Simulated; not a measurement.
A 2-atom cell of HgS started from a crystallographic database, relaxed with r2SCAN, was run in a plane-wave code under altered settings. All numbers are computed, without spin polarisation but where a row says otherwise.

```xyz
2
Lattice="0.0000 2.9652 2.9652 2.9652 0.0000 2.9652 2.9652 2.9652 0.0000" Properties=species:S:1:pos:R:3 pbc="T T T"
Hg    0.0000    0.0000    0.0000
S     1.4826    1.4826    1.4826
```

The base run's other keys:
```yaml
kpoints:
  mp_grid: { grid: [4, 4, 4] }
hamiltonian:
  xc: hse06
scf:
  occupations: { method: fermi_dirac, width: 0.02 }
  n_extra_bands: 4
```

It takes 15 iterations with 965 plane waves at 420 eV and 8 k points, and leaves a mean stress of -0.08 GPa. The gap over this mesh is 0.391 eV. It ran on 4 threads of Arm Neoverse N1, on a shared host.

Outcomes, with energy and stress as changes against the base:
```
                                  setting            outcome  ΔF (meV/atom)  Δ mean stress (GPa)  gap on the mesh (eV)  iterations  wall time
 PBE hybrid, exx coeff 0.5, omega 0.5 1/Å          converged              –                 -0.3                 0.459          19       11 s
    PBE hybrid, exx coeff 0.3, unscreened          converged              –                 -0.5                 1.385          22      9.9 s
                scf.exx.ecutfock_ratio: 2          converged            0.0                  0.0                 0.391          15      8.5 s
PBE hybrid, exx coeff 0.05, omega 0.5 1/Å  converged, warned              –                 +1.8                  none          13      8.3 s
PBE hybrid, exx coeff -0.2, omega 0.5 1/Å            refused              –                    –                     –           –     0.04 s
                       basis.ecutwfc: 500          converged           -2.2                  0.0                 0.391          15       11 s
```
A dash marks a value that wasn't obtained or can't be compared. Stress is positive in compression. The base took 9.3 s.

- PBE hybrid, exx coeff 0.5, omega 0.5 1/Å. That is 50 % exact exchange, screened with ω = 0.5 1/Å, against HSE06's 25 % screened at 0.208 1/Å. The mean stress moves by -0.3 GPa and the gap on the mesh by +0.068 eV (to 0.459). Totals of different functionals aren't comparable.
- PBE hybrid, exx coeff 0.3, unscreened. That is 30 % exact exchange, at all ranges, against HSE06's 25 % screened at 0.208 1/Å. The mean stress moves by -0.5 GPa and the gap on the mesh by +0.994 eV (to 1.385). Totals of different functionals aren't comparable.
- PBE hybrid, exx coeff 0.05, omega 0.5 1/Å. That is 5 % exact exchange, screened with ω = 0.5 1/Å, against HSE06's 25 % screened at 0.208 1/Å. The mean stress moves by +1.8 GPa and the gap on the mesh by -0.391 eV (no gap is left). Totals of different functionals aren't comparable. Warned: filled band counts differ across k points.
- PBE hybrid, exx coeff -0.2, omega 0.5 1/Å. The program doesn't start. Error: invalid value for `hamiltonian.xc.exx.coeff`: must be finite and in (0, 1]; got -0.2
- basis.ecutwfc: 500. 1363 plane waves in place of 965. The free energy moves by -2.2 meV an atom, the mean stress by 0.0 GPa and the gap on the mesh by 0.000 eV (to 0.391). The base cutoff was converged to that degree.

Within 1 meV an atom, 0.1 GPa and 0.005 eV of the base stay: scf.exx.ecutfock_ratio: 2.

Spin-orbit coupling is left out; in compounds of Pb, Bi, Tl or Hg it can lower a gap by up to about 1 eV, split its edges or invert the bands.

The stress of a hybrid is loosely converged in these runs.

Gaps or overlaps of about a tenth of an eV are at the limit of these meshes: between the points read a gap can be smaller or closed.

The meshes of the hybrids are coarse, so their gaps aren't converged to the digits shown.
